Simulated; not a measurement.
Method: DFT LDA, scalar-relativistic, plane waves, PAW.

Cutoff 420 eV; k points 9×9×9 on the computed 4-atom cell (Γ-centred); Gaussian smearing, width 0.02 eV; no spin polarisation.

Structure with the computed forces (eV/Å) in the last three columns:

```xyz
4
Lattice="1.9430 1.1218 6.6503 -1.9430 1.1218 6.6503 0.0000 -2.2436 6.6503" Properties=species:S:1:pos:R:3:forces:R:3 pbc="T T T" pressure_GPa=-3.49
Ba    0.0000    0.0000   14.9042    0.0000    0.0000    2.4830
Ba    0.0000    0.0000    5.0466    0.0000    0.0000   -2.4830
N     0.0000    0.0000    9.9754    0.0000    0.0000    0.0000
F     0.0000    0.0000    0.0000    0.0000    0.0000    0.0000
```

Stress tensor (GPa, compression positive):

```
 -0.08   0.00   0.00
  0.00  -0.08   0.00
  0.00   0.00 -10.30
```

Run time: the LDA single point behind this (4 atoms in its input) needed 19 s on one thread (processor not recorded). The program was a development build.
